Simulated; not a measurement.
# CaPd: elastic constants from stress and strain

```
CELL_PARAMETERS angstrom
3.50569 0.00000 0.00000
0.00000 3.50569 0.00000
0.00000 0.00000 3.50569
ATOMIC_POSITIONS crystal
Ca 0.00000 0.00000 0.00000
Pd 0.50000 0.50000 0.50000
```

Atoms are numbered in the order listed.

The conventional cell has a = 3.506 Å, b = 3.506 Å, c = 3.506 Å, α = 90.00°, β = 90.00°, γ = 90.00°. Ca (atom 1) is surrounded by 8 Pd at 3.04 Å. Pd (atom 2) is surrounded by 8 Ca at 3.04 Å.

Structure from Materials Project entry mp-213 (possibly hypothetical), not relaxed further.

Spin polarisation is left out, and whether a magnetic state lies lower isn't shown here.

Method: DFT, PBEsol, all-electron LAPW, scalar-relativistic.

Sampling and basis: a Γ-centred 12×12×12 k mesh, Fermi–Dirac smearing of 0.05 eV, basis error target 0.25 meV/atom, no spin polarisation.

The unstrained cell is at -1.93 GPa. Large strains and very small stresses are left out. Each strain is applied once, with fractional coordinates held (clamped ions), and σ below is the change of stress, positive in tension. One finite strain gives stress–strain coefficients at this pressure with an error of the order of the strain times third-order constants, a few per cent for each per cent of strain. In a metal the k mesh adds noise of tens of per cent to soft shears.

Estimate the stiffness probed by this change, and the stress that it gives: xy engineering shear strain of +1 %.

σxy = 0.28 GPa and γxy = 2εxy = 0.0100, so C44 (clamped ions) = σxy/γxy = 28 GPa.

Time and hardware: of two timed runs behind this (inputs of 2 atoms), the shorter took 30 s of wall time and the longer 61 s, on one thread of Arm Neoverse V1 (where recorded). Some hosts were shared, so the times are rough. The program was a development build.
